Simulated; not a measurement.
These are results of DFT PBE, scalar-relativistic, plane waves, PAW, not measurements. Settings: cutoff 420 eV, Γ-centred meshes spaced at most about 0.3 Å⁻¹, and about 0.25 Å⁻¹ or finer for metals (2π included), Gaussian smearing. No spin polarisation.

Each guess is relaxed in cell and atoms at zero pressure, on a coarse mesh first where it starts far from rest and then on a converged one. The steps can't lower the symmetry of the start, but it can rise. Energies are static (0 K, no zero-point motion).

Two unrelaxed guesses for SrSi₆:

A.

Space group P6/mmm (No. 191). a = 4.719 Å, b = 4.719 Å, c = 5.103 Å, α = 90.00°, β = 90.00°, γ = 120.00°
| atom | site | symmetry | x | y | z |
| --- | --- | --- | --- | --- | --- |
| Sr | 1a | 6/mmm | 0.0000 | 0.0000 | 0.0000 |
| Si | 6k | m2m | 0.3329 | 0.0000 | 0.5000 |

B.

Space group Fm-3m (No. 225). a = 8.496 Å, b = 8.496 Å, c = 8.496 Å, α = 90.00°, β = 90.00°, γ = 90.00°
```json
{"atom": "Sr", "site": "4b", "symmetry": "m-3m", "x": "0.5000", "y": "0.0000", "z": "0.0000"}
{"atom": "Si", "site": "24e", "symmetry": "4m.m", "x": "0.1573", "y": "0.0000", "z": "0.0000"}
```

Question: Which guess leads to the lower structure, and by how much?

Answer: A ends lower, by 61 meV/atom. A: P6/mmm at 14.1 Å³/atom → P6/mmm at 28.9 Å³/atom; B: Fm-3m at 21.9 Å³/atom → Fm-3m at 36.0 Å³/atom. Counting Si atoms around Sr (those within 1.25 times the shortest such distance or 1.15 times the sum of covalent radii), the end of A has Sr 12 and the end of B has Sr 6. The end of A holds Si–Si nets (shortest 2.27 Å); the end of B holds Si–Si units of three or more atoms (shortest 2.46 Å). End of A. Conventional cell: a = 6.827 Å, c = 5.008 Å. Around Sr lie 12 Si at 3.38 Å; Si has 3 Si at 2.27–2.29 Å and 2 Sr at 3.38 Å. End of B. Conventional cell: a = 10.029 Å. Sr is surrounded by 6 Si at 3.28 Å; Si has 4 Si at 2.46 Å and 1 Sr at 3.28 Å.

Ends held by symmetry can be saddle points. Neither end is the lowest form computed: that has space group Cmcm (No. 63), is reached from a Materials Project cell and lies 0.34 eV/atom below the better end. Even the lowest of the cells shown lies +0.25 eV/atom against the elements. Some candidate types were left out of the draw beforehand, so a known form may be missing.
